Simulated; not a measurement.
Crystal: Bi.

```
Bi
1.0
     2.26750    1.30914    3.93800
    -2.26750    1.30914    3.93800
     0.00000   -2.61828    3.93800
Bi
2
Direct
  0.76600 0.76600 0.76600
  0.23400 0.23400 0.23400
```

Base run:

```yaml
Program: an electronic-structure code
Functional: LDA
Potentials_or_basis: all-electron LAPW, scalar-relativistic
Cutoff: 214 eV (chosen from the basis error)
Basis_error_allowed: 0.001 eV/atom
k_mesh: 7 × 7 × 7
Occupations: fermi-dirac, width 0.05 eV
Spin: no spin polarisation
```

Its results: pressure -1.6 GPa; largest force 0.048 eV/Å.

Problem. After a change of settings the same cell gave: pressure 2.1 GPa; largest force 0.201 eV/Å. Which change was it?
A. functional from LDA to r2SCAN
B. functional from LDA to PBE
C. functional from LDA to PBEsol

Solution. B.

PBE binds less tightly than LDA, so the same cell stands under more pressure.

Time and hardware: 4 timed runs behind this (inputs of 2 atoms) took 51 to 59 s of wall time each, on one thread of Intel Xeon at 2.5 GHz (Skylake/Cascade Lake). The hosts were shared, so the times are rough. The program was a development build.
